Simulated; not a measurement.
Run this with the Python package of the program (0.2.0) and show what comes out.

`run_plus_u.py`
```python
'''DFT+U scan for CaTiO3.'''

from dataclasses import dataclass
import warnings

import dft as az
import numpy as np


@dataclass
class Options:
    vdw: str = 'd3bjatm'
    k_length: int = 22
    occupations: str = 'fixed'
    scf_tol: float = 1e-08


cfg = Options()


def count_gap(report):
    # lowest empty less highest filled band, counting bands; zero where they overlap
    return max(report.get('gap_by_band_count_ev') or 0.0, 0.0)


def main() -> None:
    warnings.simplefilter('ignore', az.DeckWarning)

    vectors = np.array([
        [2.651, -2.683, 0.0],
        [2.651, 2.683, 0.0],
        [0.0, 0.0, 3.777],
    ])
    system = (
        az.Lattice.of(vectors)
        .atom('Ca', (0.5, 0.5, 0.0))
        .atom('Ti', (0.0, 0.0, 0.5))
        .atom('O', (0.0, 0.0, 0.0))
        .atom('O', (0.0, 0.5, 0.5))
        .atom('O', (0.5, 0.0, 0.5))
    )

    calculation = (
        system.calculation()
        .functional(az.Functional.PBESOL, dispersion=cfg.vdw)
        .basis(39 * az.Ry)
        .kpoints(length=cfg.k_length)
        .occupations(cfg.occupations)
        .initial_density(normalization='atom')
        .scf(tolerance=cfg.scf_tol, lower_state_search='off')
        .band_table()
    )
    rows = []
    for u in [1.0, 3.0, 5.0, 7.0]:
        summary = calculation.hubbard('Ti', 'd', u_eff=u, double_counting='amf').run(threads=1).report
        shell = summary['hubbard']['n_scf']
        rows.append((u, count_gap(summary), sum(shell) / len(shell), summary['n_iterations']))
    print('      U_eff eV  gap by band count eV  Ti d occupation (projector)      iterations')
    for row in rows:
        print(f'{str(row[0]):>14s}  {row[1]:20.3f}  {row[2]:27.4f}  {row[3]:14d}')
    print('eigenvalues of the first occupation matrix at the last U, by spin:')
    for channel in summary['hubbard']['n_eig'][0]:
        print('  ', ' '.join(f'{n:.3f}' for n in channel))


if __name__ == '__main__':
    main()
```

Output of `python run_plus_u.py`:
```text
      U_eff eV  gap by band count eV  Ti d occupation (projector)      iterations
           1.0                 1.976                       2.4565              11
           3.0                 2.057                       2.4527              11
           5.0                 2.153                       2.4484              11
           7.0                 2.269                       2.4437              11
eigenvalues of the first occupation matrix at the last U, by spin:
   0.190 0.190 0.191 0.325 0.325
```

From U = 1 to 7 eV the gap on the mesh goes from 1.98 eV to 2.27 eV.

Notes:
- The run is spin-unpolarised.
- Semilocal gaps usually lie well under measured ones.
- U, its shell and the double counting are chosen to explore, and aren't derived for this compound.
- The Fermi level of a run with fixed occupations marks the highest occupied state on its mesh, not mid-gap.
- The starting cell is as deposited in a crystallographic database; the results hold for this polymorph, which needn't be the stable one.
- Gaps and levels are Kohn-Sham values on a finite set of k-points.
- Shell occupations and the effect of U depend on the projectors; a run with no .spin step is spin-unpolarised, and each U may end in a state that isn't the lowest.
- Run time: 32 s on 1 thread of Intel(R) Xeon(R) Platinum 8259CL CPU @ 2.50GHz (Skylake/Cascade Lake), on a shared host, peak memory 0.5 GiB.
